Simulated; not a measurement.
Computed with DFT PBE, scalar-relativistic, plane waves, PAW, and for the lanthanide a 4f-in-core norm-conserving potential. Cutoff 770 eV, Γ-centred meshes of about 0.25 Å⁻¹ or finer for metals and 0.3 Å⁻¹ for insulators (2π included), Gaussian smearing. No spin polarisation.

A is a structure of ErAg on record, a cell as deposited in COD. B is the lowest cell that a search over 24 trial structures found without seeing A, relaxed at this level.

A.

Space group Pm-3m (No. 221). a = 3.574 Å, b = 3.574 Å, c = 3.574 Å, α = 90.00°, β = 90.00°, γ = 90.00°
```
atom  site  symmetry       x       y       z
  Er    1b      m-3m  0.5000  0.5000  0.5000
  Ag    1a      m-3m  0.0000  0.0000  0.0000
```

B.

Space group Pm-3m (No. 221). a = 3.593 Å, b = 3.593 Å, c = 3.593 Å, α = 90.00°, β = 90.00°, γ = 90.00°
```json
{"atom": "Er", "site": "1b", "symmetry": "m-3m", "x": "0.5000", "y": "0.5000", "z": "0.5000"}
{"atom": "Ag", "site": "1a", "symmetry": "m-3m", "x": "0.0000", "y": "0.0000", "z": "0.0000"}
```

Question: Did the search find A's structure, and how do the energies compare once A is relaxed?

Answer: A relaxes into the same structure; its volume changes by 1.6 % to 23.20 Å³/atom. The two are level, and the search found it.

Some candidate types were left out of the draw beforehand, so a known form may be missing.

The lanthanide is trivalent by construction, without f bands, f moments or other valences.

Time and hardware: 3 of the runs behind this (PBE cell relaxation; inputs of 2 atoms) needed 37 to 40 s of wall time each, on one thread of Arm Neoverse V2. Launch command: `dft run input.yaml --threads 1 --pin off --max-ram 2816MiB --backend cpu --events-out ev --progress --plain --runs-dir out`. The hosts were shared, so the times are rough. The program was a development build.
